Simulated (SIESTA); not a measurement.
**TiNCl under changes of volume**

One of the cells (16.681 Å³/atom); the others are scaled copies at fixed shape and fractional positions:

```xyz
6
Lattice="3.2580 0.0000 0.0000 0.0000 3.9370 0.0000 0.0000 0.0000 7.8030" Properties=species:S:1:pos:R:3 pbc="T T T"
Ti    1.6290    0.0000    7.0227
Ti    0.0000    1.9685    0.7803
Cl    0.0000    0.0000    5.2280
Cl    1.6290    1.9685    2.5750
N     0.0000    0.0000    0.3901
N     1.6290    1.9685    7.4128
```

| Quantity | Value |
| --- | --- |
| Program | SIESTA 5.4.2 |
| Functional | LDA |
| Potentials or basis | PseudoDojo 0.4 standard (LDA files) |
| Basis | DZP (energy shift 0.003 Ry; two zetas on semicore shells) |
| Grid cutoff | 800 Ry |
| Energy shift | 0.003 Ry |
| k mesh | 6 × 5 × 3 |
| Occupations | fermi-dirac, width 0.05 eV |
| Spin | no spin polarisation |

| volume (Å³/atom) | energy over the lowest point (meV/atom) | pressure (GPa) | gap on the mesh (eV) | largest force (eV/Å) |
| --- | --- | --- | --- | --- |
| 15.680 | 9.48 | 5.4 | 0.42 | 0.796 |
| 16.014 | 1.56 | 2.2 | 0.44 | 0.559 |
| 16.348 | 0.00 | -0.7 | 0.46 | 0.442 |
| 16.681 | ? | ? | ? | ? |
| 17.015 | 13.44 | -5.6 | 0.48 | 0.709 |
| 17.348 | 27.36 | -7.7 | 0.50 | 0.827 |
| 17.682 | 45.44 | -9.6 | 0.51 | 0.940 |

Problem. What does the run at 16.681 Å³/atom give?

Solution. Energy over the lowest point 4.15 meV/atom; pressure -3.3 GPa; gap on the mesh 0.47 eV; largest force 0.581 eV/Å.

Worked out: A Birch-Murnaghan fit of order 3 (a polynomial in V^(-2/3)) to the other rows has its minimum at 16.27 Å³/atom with B0 = V·E''(V) = 137 GPa and B' = 4.2 at fixed shape and positions, which overstates the stiffness. It gives 4.15 meV/atom at 16.681 Å³/atom, against the run's 4.15, and -dE/dV = -3.3 GPa, against -3.3. A straight line through the other rows of the gap, of slope 0.732 eV per unit of ln V (its deformation potential), gives 0.47 eV, against the run's 0.47.

Energies are extrapolated to zero smearing.

Caveats: an odd mesh through Γ misses points on the zone boundary, where band edges often lie; the basis of atomic orbitals isn't converged, which shifts pressures, moduli and gaps.

Timing: 7 timed runs behind this (LDA single point; inputs of 6 atoms) took 97 s to 1.8 min of wall time each (median 1.7 min), on one thread of Arm Neoverse V1. Launch command of the longest: `siesta < TiNCl.fdf > TiNCl.out 2>&1`. The hosts were shared, so the times are rough.
